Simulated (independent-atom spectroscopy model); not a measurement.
Calculated thin-foil intensities (RBEB ionisation, xraylib yields and rates) for an ideal detector. Only a fixed set of main lines is modelled (Kα, Kβ; from Sc Lℓ, Lη, Lα, Lβ1-4,6,15, Lγ1-3; from Gd Mα and Mβ, which are rough), and Siegbahn partners within 80 eV are merged at their weighted mean. Lines under 0.5 % are left out. Conditions: 80 keV beam, spectrum up to 20 keV.

Question: Every element of the compound shows at least one peak. Which elements are present, and in what ratio?

| energy (keV) | relative intensity |
| --- | --- |
| 0.277 | 13.6 |
| 0.348 | 3.4 |
| 0.353 | 1.7 |
| 0.396 | 3.7 |
| 0.400 | 1.9 |
| 0.468 | 1.0 |
| 2.377 | 3.7 |
| 2.519 | 1.1 |
| 2.696 | 100.0 |
| 2.834 | 36.2 |
| 2.906 | 8.4 |
| 2.923 | 0.69 |
| 3.001 | 6.7 |
| 3.144 | 2.5 |
| 3.364 | 1.4 |
| 4.089 | 31.0 |
| 4.460 | 4.0 |

In this model the signal per atom, relative to the largest, is 0.407 for the peak at 0.277, 0.931 for the peak at 4.089, 1.00 for the peak at 2.696.

Answer: ScRh₃C. Assignments: 0.277 C Kα1,2, 0.348 Sc Lℓ, 0.353 Sc Lη, 0.396 Sc Lα1,2, 0.400 Sc Lβ1, 0.468 Sc Lβ3,4, 2.377 Rh Lℓ, 2.519 Rh Lη, 2.696 Rh Lα1,2, 2.834 Rh Lβ1, 2.906 Rh Lβ3,4, 2.923 Rh Lβ6, 3.001 Rh Lβ2,15, 3.144 Rh Lγ1, 3.364 Rh Lγ2,3, 4.089 Sc Kα1,2, 4.460 Sc Kβ1,3. Intensity over signal per atom gives C 13.6/0.407 ≈ 33, Sc 31.0/0.931 ≈ 33, Rh 100.0/1.00 ≈ 100, in the ratio 1 : 1 : 3.
